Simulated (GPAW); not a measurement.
Runs of GPAW 26.7.0 on NbRu. Symmetry: C2/m, No. 12, monoclinic system. The conventional cell has a = 4.658 Å, b = 3.274 Å, c = 4.237 Å, α = 90.00°, β = 90.20°, γ = 90.00°. Ru (site symmetry 2/m) is surrounded by 4 Nb at 2.68 Å and 4 Ru at 2.85 Å. Nb (site symmetry 2/m) is surrounded by 4 Ru at 2.68 Å and 4 Nb at 2.85 Å. The cell comes from a database or a generator and needn't be the stable form of this composition.

| level | gap on the mesh (eV) | pressure (GPa) | relaxed volume (Å³/atom) |
| --- | --- | --- | --- |
| PBEsol+D3 | none | 0.0 | 14.91 |
| PBEsol+D3(BJ) | none | 0.0 | (b) |
| PBEsol+D3(BJ)+ATM | none | 0.1 | (a) |
| PBEsol | none | 0.0 | 15.33 |
| PBEsol+D4 | none | 0.0 | 15.17 |

Alike in all rows: task relaxation of cell and atoms; potentials or basis PAW data sets generated in the run's folder for this functional, pw; no spin polarisation; cell relaxed; k mesh 7 × 7 × 4; cutoff (eV) 600; smearing fermi-dirac 0.05 eV; the mesh is coarse, so values aren't converged.

**Question.** Fill in the values left out.

**Answer.** (a) 14.97; (b) 14.87.

Caveats: all runs use coarse meshes; the real-space grid changes only in steps as the cell moves; pairwise dispersion overbinds metals, which lowers pressure and volume (some runs).

A k mesh can miss the band edges, and the runs leave out spin-orbit coupling on Nb, Ru.

A gap of «none» marks a metal or a gap under the smearing width.

Timing: 5 timed runs behind this (inputs of 2 atoms) took 3.7 to 4 min of wall time each (median 3.8 min), on one thread of Arm Neoverse V2. Among them: PBEsol cell relaxation, 3.7 min; PBEsol+D4 cell relaxation, 3.8 min; PBEsol+D3(BJ) cell relaxation, 4 min; PBEsol+D3 cell relaxation, 4 min. Each time covers all that its run computed. The hosts were shared with other jobs.
